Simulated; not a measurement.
# Could SrAs2Pd2 exist in this structure?

Plane-wave DFT with scalar-relativistic PAW potentials. The crystal relaxes under PBEsol to I4/mmm with a = 4.352 Å, c = 10.226 Å, 19.37 Å³/atom. No spin polarisation.

```cif
data_structure
_symmetry_space_group_name_H-M 'I4/mmm'
_symmetry_Int_Tables_number 139
_cell_length_a 4.3523
_cell_length_b 4.3523
_cell_length_c 10.2256
_cell_angle_alpha 90.000
_cell_angle_beta 90.000
_cell_angle_gamma 90.000
_cell_volume 193.70
loop_
_atom_site_label
_atom_site_type_symbol
_atom_site_symmetry_multiplicity
_atom_site_Wyckoff_symbol
_atom_site_fract_x
_atom_site_fract_y
_atom_site_fract_z
_atom_site_occupancy
Sr1 Sr 2 a 0.00000 0.00000 0.00000 1
As1 As 4 e 0.50000 0.50000 0.12411 1
Pd1 Pd 4 d 0.00000 0.50000 0.25000 1
```

Problem. Test it against the elements, against displacements at the zone centre and against strain.

Solution.
- Energy over the elements: -0.799 eV/atom (PBEsol, standard states in the same functional, gases uncorrected)
- Optical modes at Γ: all 12 real, 33 to 207 cm⁻¹ (PBEsol, no gap at this level, so no LO-TO term)
- Least eigenvalue of the elastic tensor: 22 GPa (PBEsol, smearing 0.15 eV on a cell relaxed with it; where the run has no gap this value hangs on mesh and smearing)

It passes all three tests. So it is a local minimum against everything tried and bound against the elements. Modes at other wave vectors, other structures and decomposition into other compounds weren't tested here.

Cost: 3 runs of about 67 core-minutes in all, on Intel Xeon Platinum 8375C (Ice Lake) (shared hosts).